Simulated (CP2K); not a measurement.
Crystal: ZrO2.

```
CELL_PARAMETERS angstrom
3.59610 0.00000 0.00000
0.00000 3.59610 0.00000
0.00000 0.00000 5.17700
ATOMIC_POSITIONS crystal
Zr 0.98932 0.99748 0.00593
Zr 0.48932 0.49748 0.50593
O 0.98932 0.49748 0.20893
O 0.98932 0.49748 0.70893
O 0.55340 0.01259 0.26734
O 0.48932 0.99748 0.80293
```

The cell isn't the ideal one: atom 5 moved 0.30 Å.

Base run:

| Quantity | Value |
| --- | --- |
| Program | CP2K 2026.2 |
| Functional | LDA |
| Potentials or basis | POTENTIAL_UZH Zr GTH-PBE-q12, O GTH-PBE-q6; DZVP-MOLOPT-PBE-GTH basis |
| Density cutoff | 11565 eV |
| k mesh | 7 × 7 × 5 |
| Occupations | fermi-dirac, width 0.05 eV |
| Spin | no spin polarisation |

Its results: band gap on the k mesh 3.76 eV, indirect (least direct gap 3.91 eV); pressure -1.2 GPa.

After a change of settings the same cell gave: band gap on the k mesh 3.94 eV, indirect (least direct gap 4.06 eV); pressure 7.7 GPa. Which change was it?
A. functional from LDA to OLYP
B. functional from LDA to PBEsol
C. functional from LDA to vdW-DF2
D. functional from LDA to r2SCAN

A.

OLYP binds less tightly than LDA, so the same cell stands under more pressure.

Caveats: the potentials were made for another functional, which shifts forces and pressure; an odd mesh through Γ misses points on the zone boundary, where band edges often lie; the basis of atomic orbitals isn't converged, which shifts pressures, moduli and gaps.

Run times: 7 timed runs behind this (inputs of 6 atoms) needed 2 to 4.7 min of wall time each (median 2.1 min), on one thread of Arm Neoverse V1. Launch command: `OMP_NUM_THREADS=1 cp2k.psmp -i zro2_charges.inp -o zro2_charges.out`. The hosts were shared, so the times are rough.
